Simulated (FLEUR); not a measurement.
The system is ScF3.

```
CELL_PARAMETERS angstrom
4.01245 0.00000 0.00000
0.00000 4.01245 0.00000
0.00000 0.00000 4.01245
ATOMIC_POSITIONS crystal
Sc 0.00000 0.00000 0.00000
F 0.00000 0.00000 0.50000
F 0.00000 0.50000 0.00000
F 0.50000 0.00000 0.00000
```

Base run:

| Property | Result |
| --- | --- |
| Program | FLEUR MaX-R8.1 (later development tree) |
| Functional | LDA (Perdew-Zunger) |
| Potentials or basis | all-electron |
| Basis | FLAPW |
| Kmax | 4.92 1/bohr |
| k mesh | 7 × 7 × 7 |
| Occupations | fermi-dirac, width 0.05 eV |
| Spin | no spin polarisation |

Its results: band gap on the k mesh 6.24 eV, indirect (least direct gap 6.75 eV).

Task: The run is repeated on the same cell with these changes: functional from LDA (Perdew-Zunger) to PW91. What comes out?

Result: Band gap on the k mesh 6.36 eV, indirect (least direct gap 6.85 eV).

Cost: of two timed runs behind this (inputs of 4 atoms), the shorter needed 2 min of wall time and the longer 2.2 min, on one thread of Arm Neoverse V1. Of these: PW91 band structure, 2.2 min. The hosts were shared with other jobs.
